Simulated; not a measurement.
Crystal: FePt3 (Isoferroplatinum).

```
Pt Fe
1.0
     3.86400    0.00000    0.00000
     0.00000    3.86400    0.00000
     0.00000    0.00000    3.86400
Pt Fe
3 1
Cartesian
  1.9320 1.9320 0.0000
  1.9320 0.0000 1.9320
  0.0000 1.9320 1.9320
  0.0000 0.0000 0.0000
```

```yaml
Program: an electronic-structure code
Task: relaxation of cell and atoms
Functional: BLYP
Potentials_or_basis: built-in PAW
Cutoff: "420 eV (not typed: the program's choice for these potentials)"
k_mesh: 7 × 7 × 7
Occupations: fermi-dirac, width 0.05 eV
Spin: collinear spin, ferromagnetic start
Starting_moments: "[0.0, 0.0, 0.0, 3.0] μB"
```

At the start: volume 14.42 Å³/atom.

Task: How do energy, volume and symmetry change on relaxing?

Result: It ends after 8 steps and the volume is 15.85 Å³/atom (+9.9 %); space group Pm-3m (No. 221, to 0.05 Å); moment 4.38 μB per cell.

Step by step:
```
step  energy change (eV)  largest force (eV/Å)  volume (Å³)
   1              0.0000                0.0000        57.69
   2             -0.2706                0.0000        66.55
   3             -0.3524                0.0000        63.93
   4             -0.3553                0.0000        63.33
   5             -0.3553                0.0000        63.38
   6             -0.3586                0.0000        63.38
   7             -0.3586                0.0000        63.41
   8             -0.3586                0.0000        63.41
```

Final structure:
```
CELL_PARAMETERS angstrom
3.98758 0.00000 0.00000
0.00000 3.98758 0.00000
0.00000 0.00000 3.98758
ATOMIC_POSITIONS crystal
Pt 0.50000 0.50000 0.00000
Pt 0.50000 0.00000 0.50000
Pt 0.00000 0.50000 0.50000
Fe 0.00000 0.00000 0.00000
```

Caveat: the plane-wave basis is chosen anew once the cell has moved, so the energies of steps on either side of that aren't comparable; the PAW data sets come from PBE, with cores solved anew for the run's functional, which leaves a small shift of forces and pressure.

A run of the BLYP cell relaxation behind this (4 atoms in its input) took 62 s (wall time) on one thread of Intel Xeon at 2.3 GHz, with a peak memory of 0.47 GiB. Command: `dft run input.yaml --threads 1 --pin off --max-ram 3584MiB --backend cpu --events-out ev --progress --plain --runs-dir out`. The host was shared with other jobs. The program was a development build.
